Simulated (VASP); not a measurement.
# Infrared activities and static dielectric tensor: which k mesh is enough?

VASP 6.6.1, infrared activities and static dielectric tensor. Wanted: optical frequencies within 3 cm⁻¹; ion-clamped dielectric constant, mean within 1 %; static dielectric constant, mean within 3 %; Born charges within 0.03 e.

Each entry is the loosest tested value from which on all tighter ones lie within half of the tolerance of the tightest run of that material's series.

| Material | Functional | Optical frequencies: mesh (spacing, 1/Å) | Ion-clamped dielectric constant, mean: mesh (spacing, 1/Å) | Static dielectric constant, mean: mesh (spacing, 1/Å) | Born charges: mesh (spacing, 1/Å) |
|---|---|---|---|---|---|
| BAs (F-43m) | PBE | 8 × 8 × 8 (0.28) | 12 × 12 × 12 (0.19) | 10 × 10 × 10 (0.23) | 8 × 8 × 8 (0.28) |
| BAs (F-43m) | PBEsol | 8 × 8 × 8 (0.28) | 12 × 12 × 12 (0.19) | 10 × 10 × 10 (0.23) | 8 × 8 × 8 (0.28) |
| GaP (F-43m) | PBEsol | 6 × 6 × 6 (0.33) | > 12 × 12 × 12 (< 0.17) | 12 × 12 × 12 (0.17) | 12 × 12 × 12 (0.17) |
| MoSe₂ (P6_3/mmc) | PBE+D3(BJ) | 6 × 6 × 2 (0.37) | > 8 × 8 × 2 (< 0.28) | 8 × 8 × 2 (0.28) | 8 × 8 × 2 (0.28) |
| SiC (F-43m) | PBE | ≤ 6 × 6 × 6 (≥ 0.41) | 12 × 12 × 12 (0.21) | 10 × 10 × 10 (0.25) | 8 × 8 × 8 (0.31) |
| GaN (F-43m) | LDA | ≤ 6 × 6 × 6 (≥ 0.41) | 12 × 12 × 12 (0.20) | 10 × 10 × 10 (0.24) | 8 × 8 × 8 (0.30) |
| SiC (F-43m) | PBEsol | ≤ 6 × 6 × 6 (≥ 0.42) | 12 × 12 × 12 (0.21) | 10 × 10 × 10 (0.25) | 8 × 8 × 8 (0.31) |
| AlP (F-43m) | PBE | ≤ 4 × 4 × 4 (≥ 0.49) | 12 × 12 × 12 (0.16) | 10 × 10 × 10 (0.20) | 10 × 10 × 10 (0.20) |
| BN (F-43m) | PBEsol | ≤ 6 × 6 × 6 (≥ 0.50) | 8 × 8 × 8 (0.38) | 8 × 8 × 8 (0.38) | ≤ 6 × 6 × 6 (≥ 0.50) |

A ≤ means that even the loosest run tried was enough; a > means that the value before the tightest run was still off, so the need isn't settled.

The spacing is the largest over the three reciprocal axes, with the factor 2π.

In 9 of the 9 series the ion-clamped dielectric constant, mean asks for a tighter value than the optical frequencies.

Wall-clock times: PBEsol relaxation (4 runs, 2 atoms), 7.7 to 90 min each on 2 MPI ranks; PBE relaxation (3 runs, 2 atoms), 18 to 44 min each on 2 MPI ranks; LDA relaxation (2 atoms), 47 min on 2 MPI ranks; PBE+D3(BJ) relaxation (6 atoms), 1.8 h on 4 MPI ranks. They ran on various AMD EPYC and Intel Xeon processors. Launch command of the longest: `mpirun -np 4 vasp_std > vasp.out`. Each time covers all that its run computed. The hosts were shared with other jobs.
